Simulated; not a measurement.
**Se on an O site in HfO2, calculated**

Computed with a plane-wave PAW code (scalar-relativistic, PAW set soft_2): PBE, no spin polarisation, 420 eV cutoff, k-mesh 2×2×2 shifted by half a step.

The relaxed host crystal (Kohn–Sham gap 4.04 eV):

```cif
data_structure
_symmetry_space_group_name_H-M 'P 1'
_symmetry_Int_Tables_number 1
_cell_length_a 5.1609
_cell_length_b 5.2121
_cell_length_c 5.3519
_cell_angle_alpha 90.000
_cell_angle_beta 99.666
_cell_angle_gamma 90.000
_cell_volume 141.92
loop_
_atom_site_label
_atom_site_type_symbol
_atom_site_fract_x
_atom_site_fract_y
_atom_site_fract_z
_atom_site_occupancy
Hf1 Hf 0.27573 0.45706 0.70837 1
Hf2 Hf 0.72427 0.95706 0.79163 1
Hf3 Hf 0.72427 0.54294 0.29163 1
Hf4 Hf 0.27573 0.04294 0.20837 1
O1 O 0.44918 0.74279 0.97665 1
O2 O 0.55082 0.24279 0.52335 1
O3 O 0.55082 0.25721 0.02335 1
O4 O 0.44918 0.75721 0.47665 1
O5 O 0.06712 0.32865 0.34842 1
O6 O 0.93288 0.82865 0.15158 1
O7 O 0.93288 0.67135 0.65158 1
O8 O 0.06712 0.17135 0.84842 1
```

Supercell of 24 atoms, rows of the matrix [[1,0,1],[-1,1,0],[-1,-1,0]] times the cell vectors; Se on an O site at (0.449, 0.743, 0.977) in fractions of the cell above. Atoms are relaxed at the host's cell.

Distances from the Se atom (Å), by shell of the perfect crystal:

| shell | perfect crystal | relaxed, charge 0 |
| --- | --- | --- |
| 2 Hf | 2.16 (2.16 to 2.17) | 2.42 (2.33 to 2.51) |
| 2 Hf | 2.27 | 2.43 (2.37 to 2.50) |
| 2 O | 2.57 (2.55 to 2.59) | 2.78 (2.73 to 2.84) |

```json
{"charge": "0", "gap of the cell on the mesh (eV)": "3.29", "carriers": "none in the bands"}
```

On this mesh the host's own supercell has a gap of 4.31 eV.

Formation energy of the neutral defect: 7.96 eV, taking atoms from and to the elements' standard states (no corrections for gases), so it belongs to those chemical potentials alone.

Caveats: semilocal functionals make gaps too small, which shifts levels too; small supercell, so energies and levels can be off by tenths of an eV; only one start was made, so other minima are possible.

Time and hardware: 5 of the runs behind this (inputs of 12 to 24 atoms) took 1.9 to 44 s of wall time each (median 27 s), on 8 threads of Arm Neoverse V1. Among them: PBE single point (24 atoms), 1.9 s; PBE cell relaxation (2 runs, 12 atoms), 27 to 28 s each; PBE relaxation (24 atoms), 44 s. Launch command: `dft run input.yaml --threads 8 --pin off --max-ram 16384MiB --backend cpu --events-out ev --progress --plain --runs-dir out`. The times give a sense of scale, and aren't a controlled comparison. The machines were shared with other jobs. The program was a development build.
